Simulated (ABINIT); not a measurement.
# BaS (Fm-3m) in ABINIT: settings compared, part 2 of 2

ABINIT 10.8.3 (patched build).

**3. Equation of state, HCTH407**

run.abi

```
# Datasets: one volume each
ndtset 7
getwfk -1
scalecart1 3*0.9795861087
scalecart2 3*0.9864848297
scalecart3 3*0.9932883884
scalecart4 3*1.0000000000
scalecart5 3*1.0066227096
scalecart6 3*1.0131594038
scalecart7 3*1.0196128224

# Pseudopotentials
pp_dirpath "./"
pseudos "Ba.GGA_PBE-JTH.xml, S.GGA_PBE-JTH.xml"

# Structure
acell 3*1.0
rprim
     0.0000000000     6.0353128105     6.0353128105
     6.0353128105     0.0000000000     6.0353128105
     6.0353128105     6.0353128105     0.0000000000
ntypat 2
znucl 56 16
natom 2
typat 1 2
xred
     0.0000000000     0.0000000000     0.0000000000
     0.5000000000     0.5000000000     0.5000000000

# Plane-wave basis
ecut 20.0
pawecutdg 40.0

# k points
kptopt 1
ngkpt 7 7 7
nshiftk 1
shiftk 0.0 0.0 0.0

# Exchange and correlation
ixc 27

# Bands and occupations
nband 12
occopt 3
tsmear 0.05 eV

# SCF cycle
nstep 100
tolvrs 1.0e-9

# Output
iomode 3
prtwf 1
prtden 0
prteig 0
prtebands 0
```

Potentials or basis: JTH PAW PBE v2.0.

Command:

```
$ abinit run.abi > log 2>&1
```

run.abo:

```text
.Version 10.8.3 of ABINIT
 DATASET    1 : space group Fm -3 m (#225); Bravais cF (face-center cubic)
================================================================================
 Values of the parameters that define the memory need for DATASET  1.
     intxc =       0    ionmov =       0      iscf =       7    lmnmax =      18
     lnmax =       6     mgfft =      36  mpssoang =       3    mqgrid =    3001
     natom =       2  nloc_mem =       2    nspden =       1   nspinor =       1
    nsppol =       1      nsym =      48    n1xccc =       1    ntypat =       2
    occopt =       3   xclevel =       2
       mpw =        1788          nfft =       46656          nkpt =          20
 PAW method is used; the additional fine FFT grid is defined by:
   mgfftf=        48    nfftf =    110592
================================================================================
================================================================================
[... 71 lines left out ...]
 DATASET    7 : space group Fm -3 m (#225); Bravais cF (face-center cubic)
================================================================================
 Values of the parameters that define the memory need for DATASET  7.
     intxc =       0    ionmov =       0      iscf =       7    lmnmax =      18
     lnmax =       6     mgfft =      36  mpssoang =       3    mqgrid =    3001
     natom =       2  nloc_mem =       2    nspden =       1   nspinor =       1
    nsppol =       1      nsym =      48    n1xccc =       1    ntypat =       2
    occopt =       3   xclevel =       2
       mpw =        2010          nfft =       46656          nkpt =          20
 PAW method is used; the additional fine FFT grid is defined by:
   mgfftf=        50    nfftf =    125000
================================================================================
================================================================================

--------------------------------------------------------------------------------
------------- Echo of variables that govern the present computation ------------
--------------------------------------------------------------------------------
 -outvars: echo values of preprocessed input variables --------
            acell      1.0000000000E+00  1.0000000000E+00  1.0000000000E+00 Bohr
              amu      1.37327000E+02  3.20660000E+01
             ecut      2.00000000E+01 Hartree
           getwfk          -1
             iscf           7
              ixc          27
           jdtset        1    2    3    4    5    6    7
         kptrlatt        7    0    0      0    7    0      0    0    7
          kptrlen1     5.85268891E+01
          kptrlen2     5.89390638E+01
          kptrlen3     5.93455530E+01
          kptrlen4     5.97465486E+01
          kptrlen5     6.01422326E+01
          kptrlen6     6.05327776E+01
          kptrlen7     6.09183471E+01
            natom           2
            nband          12
           ndtset           7
            ngfft          36      36      36
          ngfftdg1         48      48      48
          ngfftdg2         48      48      48
          ngfftdg3         50      50      50
          ngfftdg4         50      50      50
          ngfftdg5         50      50      50
          ngfftdg6         50      50      50
          ngfftdg7         50      50      50
             nkpt          20
            nstep         100
             nsym          48
           ntypat           2
           occopt           3
        pawecutdg      4.00000000E+01 Hartree
         pawxcdev           0
           prtden           0
[... 40 lines left out ...]
           xangst7     0.0000000000E+00  0.0000000000E+00  0.0000000000E+00
                       3.2563884493E+00  3.2563884493E+00  3.2563884493E+00
            xcart1     0.0000000000E+00  0.0000000000E+00  0.0000000000E+00
                       5.9121085908E+00  5.9121085908E+00  5.9121085908E+00
            xcart2     0.0000000000E+00  0.0000000000E+00  0.0000000000E+00
                       5.9537445301E+00  5.9537445301E+00  5.9537445301E+00
            xcart3     0.0000000000E+00  0.0000000000E+00  0.0000000000E+00
                       5.9948061350E+00  5.9948061350E+00  5.9948061350E+00
            xcart4     0.0000000000E+00  0.0000000000E+00  0.0000000000E+00
                       6.0353128105E+00  6.0353128105E+00  6.0353128105E+00
            xcart5     0.0000000000E+00  0.0000000000E+00  0.0000000000E+00
                       6.0752829346E+00  6.0752829346E+00  6.0752829346E+00
            xcart6     0.0000000000E+00  0.0000000000E+00  0.0000000000E+00
                       6.1147339288E+00  6.1147339288E+00  6.1147339288E+00
            xcart7     0.0000000000E+00  0.0000000000E+00  0.0000000000E+00
                       6.1536823288E+00  6.1536823288E+00  6.1536823288E+00
             xred      0.0000000000E+00  0.0000000000E+00  0.0000000000E+00
                       5.0000000000E-01  5.0000000000E-01  5.0000000000E-01
            znucl       56.00000   16.00000

================================================================================

 chkinp: Checking input parameters for consistency, jdtset=   1.

 chkinp: Checking input parameters for consistency, jdtset=   2.
[... 40 lines left out ...]
 getcut: wavevector=  0.0000  0.0000  0.0000  ngfft=  48  48  48
         ecut(hartree)=     40.000   => boxcut(ratio)=   2.01646

--- Pseudopotential description ------------------------------------------------
- pspini: atom type   1  psp file is ./Ba.GGA_PBE-JTH.xml
 Pseudopotential format is: paw10
 basis_size (lnmax)=  6 (lmn_size= 18), orbitals=   0   0   1   1   2   2
 Spheres core radius: rc_sph= 2.31518568
 Shapefunction is SIN type: shapef(r)=[sin(pi*r/rshp)/(pi*r/rshp)]**2
 Radius for shape functions =  1.90897922
 Compensation charge density is not taken into account in XC energy/potential

- pspini: atom type   2  psp file is ./S.GGA_PBE-JTH.xml
 Pseudopotential format is: paw10
 basis_size (lnmax)=  4 (lmn_size=  8), orbitals=   0   0   1   1
 Spheres core radius: rc_sph= 1.90380259
 Shapefunction is SIN type: shapef(r)=[sin(pi*r/rshp)/(pi*r/rshp)]**2
 Radius for shape functions =  1.40128485
 Compensation charge density is not taken into account in XC energy/potential

   1.03873941E+03                                ecore*ucvol(ha*bohr**3)
--------------------------------------------------------------------------------

================================================================================

--- !BeginCycle
iteration_state: {dtset: 1, }
solver: {iscf: 7, nstep: 100, nline: 4, wfoptalg: 10, }
tolerances: {tolvrs: 1.00E-09, }
...
[... 1267 lines left out ...]
-Cartesian components of stress tensor (GPa)         [Pressure=  9.2068E-01 GPa]
- sigma(1 1)= -9.20678628E-01  sigma(3 2)=  0.00000000E+00
- sigma(2 2)= -9.20678628E-01  sigma(3 1)=  0.00000000E+00
- sigma(3 3)= -9.20678628E-01  sigma(2 1)=  0.00000000E+00

== END DATASET(S) ==============================================================
================================================================================

 -outvars: echo values of variables after computation  --------
            acell      1.0000000000E+00  1.0000000000E+00  1.0000000000E+00 Bohr
           etotal1    -3.6451628959E+01
           etotal2    -3.6453475791E+01
           etotal3    -3.6454954884E+01
           etotal4    -3.6456130356E+01
           etotal5    -3.6457013628E+01
           etotal6    -3.6457635778E+01
           etotal7    -3.6458033973E+01
            fcart1    -0.0000000000E+00 -0.0000000000E+00 -0.0000000000E+00
                      -0.0000000000E+00 -0.0000000000E+00 -0.0000000000E+00
            fcart2    -0.0000000000E+00 -0.0000000000E+00 -0.0000000000E+00
                      -0.0000000000E+00 -0.0000000000E+00 -0.0000000000E+00
            fcart3    -0.0000000000E+00 -0.0000000000E+00 -0.0000000000E+00
                      -0.0000000000E+00 -0.0000000000E+00 -0.0000000000E+00
            fcart4    -0.0000000000E+00 -0.0000000000E+00 -0.0000000000E+00
                      -0.0000000000E+00 -0.0000000000E+00 -0.0000000000E+00
            fcart5    -0.0000000000E+00 -0.0000000000E+00 -0.0000000000E+00
                      -0.0000000000E+00 -0.0000000000E+00 -0.0000000000E+00
[... 38 lines left out ...]
                       0.0000000000E+00  0.0000000000E+00  0.0000000000E+00
           xangst1     0.0000000000E+00  0.0000000000E+00  0.0000000000E+00
                       3.1285531325E+00  3.1285531325E+00  3.1285531325E+00
           xangst2     0.0000000000E+00  0.0000000000E+00  0.0000000000E+00
                       3.1505859227E+00  3.1505859227E+00  3.1505859227E+00
           xangst3     0.0000000000E+00  0.0000000000E+00  0.0000000000E+00
                       3.1723147883E+00  3.1723147883E+00  3.1723147883E+00
           xangst4     0.0000000000E+00  0.0000000000E+00  0.0000000000E+00
                       3.1937499978E+00  3.1937499978E+00  3.1937499978E+00
           xangst5     0.0000000000E+00  0.0000000000E+00  0.0000000000E+00
                       3.2149012766E+00  3.2149012766E+00  3.2149012766E+00
           xangst6     0.0000000000E+00  0.0000000000E+00  0.0000000000E+00
                       3.2357778437E+00  3.2357778437E+00  3.2357778437E+00
           xangst7     0.0000000000E+00  0.0000000000E+00  0.0000000000E+00
                       3.2563884493E+00  3.2563884493E+00  3.2563884493E+00
             xred      0.0000000000E+00  0.0000000000E+00  0.0000000000E+00
                       5.0000000000E-01  5.0000000000E-01  5.0000000000E-01
 Calculation completed.
```

Results:

| Property | Result |
| --- | --- |
| Equilibrium volume | 35.51 Å³/atom (rough: see the caveat) |
| Bulk modulus | 32 GPa (rough) |

Energy against volume, from the lowest point:
| volume (Å³/atom) | energy (meV/atom) |
| --- | --- |
| 30.622 | 87.14 |
| 31.273 | 62.02 |
| 31.925 | 41.89 |
| 32.576 | 25.90 |
| 33.228 | 13.88 |
| 33.879 | 5.42 |
| 34.531 | 0.00 |

Caveat: pressures at fixed basis lie under the slope of the energies; this set's barium file shifts pressures by 1.5 GPa and gaps by 0.1 eV against other sets; the minimum lies near or beyond the end of the volumes run; the PAW data sets were made with another functional, which shifts forces and pressure a little. Spin-orbit coupling is left out, which matters for the levels of Ba.
